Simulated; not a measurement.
**Al2O3: relaxation of cell and atoms with PBEsol+D3(BJ)**

Al2O3:

```
CELL_PARAMETERS angstrom
2.88432 0.00000 0.00000
-1.44216 2.49790 0.00000
0.00000 0.00000 9.33675
ATOMIC_POSITIONS crystal
Al 0.00000 0.00000 0.85001
Al 0.00000 0.00000 0.14999
O 0.33333 0.66667 0.77768
O 0.66667 0.33333 0.00000
O 0.33333 0.66667 0.22232
```

Measurements of this composition are mostly on another form, of space group No. 167.

```yaml
Program: an electronic-structure code
Task: relaxation of cell and atoms
Functional: PBEsol
Dispersion: D3(BJ)
Potentials_or_basis: built-in PAW
Cutoff: "420 eV (not typed: the program's choice for these potentials)"
k_mesh: 11 × 11 × 3
Occupations: fermi-dirac, width 0.05 eV
Spin: no spin polarisation
```

The relaxed volume is 10.11 Å³/atom, the relaxed cell is a = 2.849 Å, b = 2.849 Å, c = 7.192 Å, α = 90.00°, β = 90.00°, γ = 120.00° and the space group after relaxing (to 0.05 Å) is P-6m2 (No. 187). The energy gained by relaxing is 31.0 meV/atom, the ionic steps are 17 and the pressure after relaxing is 0.0 GPa. The band gap on the k mesh is 4.62 eV, indirect (least direct gap 4.75 eV).

Step by step:
```
step  energy change (eV)  largest force (eV/Å)  volume (Å³)
   1              0.0000                0.1396        67.27
   2             -0.0346                0.1560        65.10
   3             -0.0674                0.0818        61.21
   4             -0.0906                0.1139        58.05
   5             -0.1260                0.1257        54.98
   6             -0.1625                0.0915        52.04
   7             -0.1695                0.0266        50.93
   8             -0.1660                0.0281        51.74
   9             -0.1680                0.0235        51.41
  10             -0.1682                0.0024        51.37
  11             -0.1529                0.0020        51.37
  12             -0.1590                0.0032        50.34
  13             -0.1583                0.0101        50.58
  14             -0.1579                0.0014        50.68
  15             -0.1549                0.0017        50.68
  16             -0.1556                0.0001        50.55
  17             -0.1549                0.0002        50.55
```

Final structure:
```
CELL_PARAMETERS angstrom
2.84886 0.00000 0.00000
-1.42443 2.46719 0.00000
0.00000 0.00000 7.19152
ATOMIC_POSITIONS crystal
Al 0.00000 0.00000 0.80801
Al 0.00000 0.00000 0.19199
O 0.33333 0.66667 0.71332
O 0.66667 0.33333 0.00000
O 0.33333 0.66667 0.28668
```

Levels at points of the mesh, in eV from the valence-band top:
```tsv
k point	band 10	band 11	band 12	band 13	band 14	band 15
(0.00, 0.00, 0.00)	-0.85	-0.85	-0.13	4.62	7.51	8.49
```

Run time: 47 s on 2 threads of Arm Neoverse V2, on a shared host, peak memory 0.36 GiB.

Caveat: the volume moved by over 15 %; odd divisions of the mesh miss points on the zone boundary, where band edges often lie, so the gap on the mesh can be too wide; the plane-wave basis is chosen anew once the cell has moved, so the energies of steps on either side of that aren't comparable; the pressure holds a Pulay correction of +0.8 GPa for the finite cutoff; the PAW data sets come from PBE, with cores solved anew for the run's functional, which leaves a small shift of forces and pressure. A k mesh can miss the band edges.
